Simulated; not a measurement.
**Be: the effect of target pressure**

Be:

```
CELL_PARAMETERS angstrom
2.28530 0.00000 0.00000
-1.14265 1.97913 0.00000
0.00000 0.00000 3.58420
ATOMIC_POSITIONS crystal
Be 0.66667 0.33333 0.75000
Be 0.33333 0.66667 0.25000
```

Alike in all runs:

* Program: an electronic-structure code
* Task: relaxation of cell and atoms
* Functional: PBEsol
* Potentials or basis: built-in PAW
* Cutoff: 420 eV (not typed: the program's choice for these potentials)
* k mesh: 13 × 13 × 8
* Occupations: fermi-dirac, width 0.05 eV
* Spin: no spin polarisation

Each run relaxes the cell or the atoms first.

```tsv
target pressure	relaxed volume (Å³/atom)
0 GPa	7.85
2 GPa	7.72
5 GPa	7.55
10 GPa	7.30
20 GPa	?
30 GPa	6.55
```

Task: What does the run with target pressure 20 GPa give?

Result: Relaxed volume 6.89 Å³/atom.

Worked out: In Murnaghan's law V^(-B') rises as a straight line in P. The other rows fit best with B' = 3.2, V0 = 7.85 Å³/atom and B0 = 123 GPa, which gives 6.88 Å³/atom at 20 GPa, against the run's 6.89.

Caveats: the plane-wave basis is chosen anew once the cell has moved, so the energies of steps on either side of that aren't comparable; the PAW data sets come from PBE, with cores solved anew for the run's functional, which leaves a small shift of forces and pressure; the volume moved by over 15 % (some runs).

Run times: 6 timed runs behind this (PBEsol cell relaxation; inputs of 2 atoms) needed 1 to 1.5 s of wall time each (median 1.2 s), on 2 threads of AMD EPYC 9R45 (Zen 5). Launch command: `dft run input.yaml --threads 2 --pin off --max-ram 5632MiB --backend cpu --events-out ev --progress --plain --runs-dir out`. The hosts were shared, so the times are rough. The program was a development build.
